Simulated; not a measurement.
Debugging relaxations under a series of pressures of GdBi, space group Fm-3m (Python API).

`compress.py`:
```python
'''Cell of GdBi under pressure.'''

import dft as az
import numpy as np
import pandas as pd

def edges_and_angles(cell):
    cell = np.asarray(cell)
    a, b, c = np.linalg.norm(cell, axis=1)
    cosines = cell[1] @ cell[2] / (b * c), cell[0] @ cell[2] / (a * c), cell[0] @ cell[1] / (a * b)
    return (a, b, c, *np.degrees(np.arccos(cosines)))

vectors = np.array([
    [0.0, 3.194149, 3.194149],
    [3.194149, 0.0, 3.194149],
    [3.194149, 3.194149, 0.0],
])
xtal = (
    az.Lattice.of(vectors)
    .atom('Gd', [0.0, 0.0, 0.0])
    .atom('Bi', [0.5, 0.5, 0.5])
    .moments(Gd=7)
)

model = xtal.calculation()
model = model.functional('LDA')
model = model.basis(450)
model = model.kpoints(8, 8, 8)
model = model.spin(az.SpinTreatment.COLLINEAR)

# H = F + PV, with 1 GPa A^3 = 1/160.21766 eV
rows = []
for pressure in [0, 10, 20, 30, 40]:
    done = model.relax(cell=True, pressure=pressure, max_steps=30).run()
    cell = done.lattice.cell_ang
    n_atoms = len(done.lattice.sites)
    volume = abs(np.linalg.det(cell)) / n_atoms
    enthalpy = done.report['free_energy_ev'] / n_atoms + pressure * volume / 160.21766
    rows.append((pressure, volume, enthalpy, *edges_and_angles(cell)))
    print(f'{pressure} GPa done: {volume:.4f} A^3/atom')

table = pd.DataFrame(rows, columns=['P_GPa', 'V_A3_atom', 'H_eV_atom', 'a', 'b', 'c', 'alpha', 'beta', 'gamma'])
print(table.round(4).to_string(index=False))
p, v = np.array([row[0] for row in rows], float), np.array([row[1] for row in rows])
print('mean bulk modulus between rows (GPa):', np.round(-np.diff(p) / np.diff(np.log(v)), 1))
```

```console
$ python compress.py
Traceback (most recent call last):
  File "compress.py", line 34, in <module>
    done = model.relax(cell=True, pressure=pressure, max_steps=30).run()
  ...
dft.RefusalError: YAML parse error: `scf.occupations.method` is required: fixed only where the cell keeps a band gap throughout the run, explicit beside scf.occupations.values (under evaluate: without them), else a smearing such as fermi_dirac (scf.occupations.width is optional; its entry in the input reference gives the default)
```
(Library frames cut from the traceback.)

Find the fault and give the corrected script.

The fault: the occupations aren't stated. Mended:

```diff
--- before
+++ after
@@ -28,2 +28,3 @@
 model = model.kpoints(8, 8, 8)
+model = model.occupations('fermi_dirac', width=0.15)
 model = model.spin(az.SpinTreatment.COLLINEAR)
```

After the fix:

```console
$ python compress.py
0 GPa done: 30.3804 A^3/atom
10 GPa done: 26.6594 A^3/atom
20 GPa done: 24.4629 A^3/atom
30 GPa done: 22.9086 A^3/atom
40 GPa done: 21.7197 A^3/atom
 P_GPa  V_A3_atom   H_eV_atom      a      b      c  alpha  beta  gamma
     0    30.3804 -10607.3571 4.4128 4.4128 4.4128   60.0  60.0   60.0
    10    26.6594 -10605.5904 4.2247 4.2247 4.2247   60.0  60.0   60.0
    20    24.4629 -10604.0001 4.1054 4.1054 4.1054   60.0  60.0   60.0
    30    22.9086 -10602.5244 4.0165 4.0165 4.0165   60.0  60.0   60.0
    40    21.7197 -10601.1333 3.9458 3.9458 3.9458   60.0  60.0   60.0
mean bulk modulus between rows (GPa): [ 76.5 116.3 152.3 187.6]
```

Caveats:
- Absolute energies stand on the zero of these potentials, so only differences at equal settings mean something.
- Open f shells: without a Hubbard U, without spin-orbit coupling; the state reached hangs on the start and needn't be the lowest.
- At a fixed pressure a relaxation lowers the enthalpy F + PV, while F alone can rise.
- The mesh is modest for a metal, so energies can be off by several to tens of meV an atom and pressures by half a GPa or more; differences at equal mesh fare better.
- A Fermi-Dirac width this large means warm electrons, whose thermal share enters the free energy.
- Edges and angles are those of the cell as typed, here a primitive one, not of the conventional cell.
- The structure comes from a database of computed cells and needn't be a stable or known phase.
- Symmetry holds the cell in this phase, whether or not it is the stable one at each pressure.
- It ran for 3.1 min on 1 thread of Arm Neoverse V2, with other jobs on the host, peak memory 0.53 GiB.
